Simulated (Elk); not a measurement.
## CoPd under changes of volume

One of the cells (13.203 Å³/atom); the others are scaled copies at fixed shape and fractional positions:

```
Pd Co
1.0
     1.33690    0.77186    4.26510
    -1.33690    0.77186    4.26510
     0.00000   -1.54372    4.26510
Pd Co
1 1
Direct
  0.50000 0.50000 0.50000
  0.00000 0.00000 0.00000
```

The cell comes from a database or a generator and needn't be the stable form of this composition.

```yaml
Program: Elk 11.2.3 (patched build)
Functional: PBEsol
Potentials_or_basis: APW+lo converged
rgkmax: 10
k_mesh: 11 × 11 × 11
Occupations: fermi-dirac, width 0.05 eV
Spin: collinear spin, ferromagnetic start
Seed_fields_in_the_spheres: "[0.0, 2.0] a.u."
```

```csv
volume (Å³/atom),energy over the lowest point (meV/atom),moment (μB per cell)
12.665,0.00,2.16
12.934,1.18,2.17
13.203,?,?
13.742,43.45,2.19
14.012,68.04,2.19
```

Task: What does the run at 13.203 Å³/atom give?

Result: Energy over the lowest point 9.31 meV/atom; moment 2.18 μB per cell.

Worked out: A Birch-Murnaghan fit of order 2 (a polynomial in V^(-2/3)) to the other rows has its minimum at 12.75 Å³/atom with B0 = V·E''(V) = 205 GPa at fixed shape and positions, which overstates the stiffness. It gives 9.37 meV/atom at 13.203 Å³/atom, against the run's 9.31. A straight line through the other rows of the moment, of slope 0.0229 μB per Å³/atom, gives 2.17 μB, against the run's 2.18.

Energies are extrapolated to zero smearing.

Caveats: no other magnetic states were tried; some core charge leaks from the spheres.

Cost: 5 timed runs behind this (PBEsol equation of state; inputs of 2 atoms) needed 11 to 19 min of wall time each (median 12 min), on 2 threads of AMD EPYC 7R43 (Zen 3). Launch command: `OMP_NUM_THREADS=2 elk`. The hosts were shared with other jobs.
